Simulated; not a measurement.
Ga2CoS4, 7 atoms in the cell. Symmetry: I-4, No. 82, tetragonal system. The conventional cell has a = 5.292 Å, b = 5.292 Å, c = 10.514 Å, α = 90.00°, β = 90.00°, γ = 90.00°. Around Ga (site symmetry -4) lie 4 S at 2.31 Å. Around Ga (site symmetry -4) lie 4 S at 2.32 Å. Around Co (site symmetry -4) lie 4 S at 2.27 Å. S (site symmetry 1) has 1 Co at 2.27 Å and 2 Ga at 2.31 to 2.32 Å as nearest neighbours. The cell comes from a database or a generator and needn't be the stable form of this composition.

| Property | Result |
| --- | --- |
| Program | unnamed code |
| Task | projected density of states |
| Functional | r2SCAN |
| Potentials or basis | built-in PAW |
| Cutoff | 500 eV (not typed: the program's choice for these potentials) |
| k mesh | 7 × 7 × 7 |
| Occupations | fermi-dirac, width 0.05 eV |
| Spin | collinear spin, ferromagnetic start |
| Starting moments | [0.0, 0.0, 2.0, 0.0, 0.0, 0.0, 0.0] μB |
| Hubbard terms | Co d U = 4 eV |
| Hubbard projectors | ortho-atomic (the default) |
| Double counting | fll (the default) |

Potentials or basis: built-in PAW.

The run is started by

```sh
$ dft run input.yaml --threads 4 --pin off --max-ram 11264MiB --backend cpu --events-out ev --progress --plain --runs-dir out
```

Hardware: 4 threads of Arm Neoverse V2, with other jobs on the host.

Problem. Estimate the wall time of this run.

Solution. Wall time 6.6 min on 4 threads of Arm Neoverse V2, with other jobs on the host, peak memory 6.9 GiB. Counts: scf iterations 25, plane waves 3739, k points 52, bands 51.
